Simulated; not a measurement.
H₂W₂O₇: field gradients at two levels of theory

Cell: a Materials Project structure (computed, not necessarily an observed phase).

Space group Fdd2 (No. 43); a = 10.4209, b = 10.4284, c = 10.4263 Å.

```
site  Wyckoff  site symmetry       x       y       z
   H      16b              1  0.4431  0.5473  0.8263
   W      16b              1  0.3751  0.3754  0.4989
  O9      16b              1  0.5671  0.7500  0.6252
 O11       8a            ..2  0.7500  0.7500  0.8085
 O12       8a            ..2  0.2500  0.2500  0.4434
 O13      16b              1  0.2501  0.4325  0.6254
 O21       8a            ..2  0.5000  0.5000  0.8833
```

One atom of each set is listed; the run and its k-mesh use a cell of 22 atoms with edges of 7.37, 7.37, 7.37 Å.

First run. Method: Kohn–Sham DFT, PBE, plane waves and PAW, scalar-relativistic, 420 eV cutoff, Γ-centred 4×4×4 k-points, Fermi–Dirac smearing 0.02 eV.

```csv
site,V_zz (10²¹ V/m²),η
H,4.20,0.12
W,-14.53,0.03
O9,2.79,0.21
O11,2.87,0.23
O12,2.65,0.20
O13,2.74,0.23
O21,-16.49,0.77
```

Second run. The same atoms and settings, except that the functional is r2SCAN and the cutoff is 500 eV.

Task: Given the first result, estimate the second.

Result: 

| site | V_zz | η | change of V_zz |
| --- | --- | --- | --- |
| H | 4.12 | 0.13 | -0.08 |
| W | -14.44 | 0.03 | +0.09 |
| O9 | 3.09 | 0.19 | +0.30 |
| O11 | 3.17 | 0.21 | +0.30 |
| O12 | 2.95 | 0.20 | +0.30 |
| O13 | 3.04 | 0.22 | +0.30 |
| O21 | -16.96 | 0.76 | -0.47 |

The largest change of V_zz is on O21, from -16.49 to -16.96. In per cent, |V_zz| changes by -2 on H, -1 on W, +3 to +11 on O (all sites that start above 0.5).

Without spin–orbit coupling the gradients at and beside W can be off by some per cent, at some sites by more. The lattice is static: at room temperature water may turn and average the couplings of its hydrogen.
For the first run: At this cell the PBE pressure is -5 GPa, so with PBE the cell would shrink if it were relaxed. The entry's cell may itself be off. The largest force is 0.5 eV/Å, so the atoms aren't at the calculated equilibrium and relaxing them would move these values.
For the second run: At this cell the r2SCAN pressure is -10 GPa, so with r2SCAN the cell would shrink if it were relaxed. The entry's cell may itself be off. The largest force is 0.7 eV/Å, so the atoms aren't at the calculated equilibrium and relaxing them would move these values.

Of two timed runs behind this (inputs of 22 atoms), the shorter needed 83 s of wall time and the longer 2.3 min, on one thread of Arm Neoverse V2. Launch command: `dft run input.yaml --threads 1 --pin off --max-ram 2560MiB --backend cpu --events-out ev --progress --plain --runs-dir out`. The hosts were shared, so the times are rough. The program was a development build.
